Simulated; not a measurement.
**An elastic constant from a strain scan in TiAl3**

These are results of DFT PBEsol, scalar-relativistic, plane waves, PAW, not measurements. Settings: plane waves to 420 eV, k-mesh 12×12×12 (Γ-centred), Gaussian smearing 0.15 eV. No spin polarisation. Energies are free energies at this smearing, counted from the undisturbed cell; pressure is positive in compression.

The undisturbed cell (relaxed at this level; this form isn't the usual structure):

```
CELL_PARAMETERS angstrom
3.94834 0.00000 0.00000
0.00000 3.94834 0.00000
0.00000 0.00000 3.94834
ATOMIC_POSITIONS crystal
Ti 0.00000 0.00000 0.00000
Al 0.50000 0.50000 0.00000
Al 0.50000 0.00000 0.50000
Al 0.00000 0.50000 0.50000
```

The cell is strained by ε times the Voigt pattern (0, 0, 0, 0, 1, 0) (xx, yy, zz, yz, xz, xy; engineering shear) with fractional coordinates fixed. The cell holds 4 atoms in V0 = 61.55 Å³. The stress column is τ = (1/V0) dE/dε, got from the stress tensor σ (compression positive) at each point as −det(1 + εP) σ : P(1 + εP)⁻¹, with P the pattern as a tensor.

| ε | ΔE (meV/atom) | τ (GPa) |
| --- | --- | --- |
| -0.1312 | 70.063 | -11.473 |
| -0.1125 | 51.090 | -9.673 |
| -0.0937 | 35.189 | -7.950 |
| -0.0750 | 22.403 | -6.296 |
| -0.0562 | 12.502 | -4.676 |
| -0.0375 | 5.532 | -3.090 |
| -0.0187 | 1.368 | -1.527 |
| 0.0000 | 0.000 | 0.000 |
| 0.0187 | 1.368 | 1.527 |
| 0.0375 | 5.532 | 3.090 |
| 0.0562 | 12.502 | 4.676 |
| 0.0750 | 22.403 | 6.296 |
| 0.0937 | 35.189 | 7.950 |
| 0.1125 | 51.090 | 9.673 |
| 0.1312 | 70.063 | 11.473 |
| 0.1500 | ? | ? |

Problem. Which combination of elastic constants does this scan measure, and how large is it?

Solution. For small ε, τ = τ0 + Kε with K = pᵀCp, which for this pattern is C44 in the cubic axes. The parabola through τ at ε = -0.0187, 0 and 0.0187 has slope K = 82 GPa at zero. The energies per cell, E = NΔE, of the same two points give K = 2[E(ε₊)/ε₊ − E(ε₋)/ε₋]/[(ε₊ − ε₋)V0] = 81 GPa, in agreement.

Problem. Predict the withheld row at ε = 0.1500 from the harmonic law, and compare.

Solution. ΔE = V0(τ0 ε + Kε²/2)/N = 88.252 meV/atom and τ = 12.25 GPa. The calculation gives 92.511 meV/atom and 13.42 GPa, a miss of 4.8 % of the harmonic energy, so the harmonic law still holds here.

In a metal these slopes depend on the k mesh and the smearing.

Cost: 9 runs of about 0.99 core-minutes in all, on Intel Xeon 6975P-C (Granite Rapids) (shared hosts).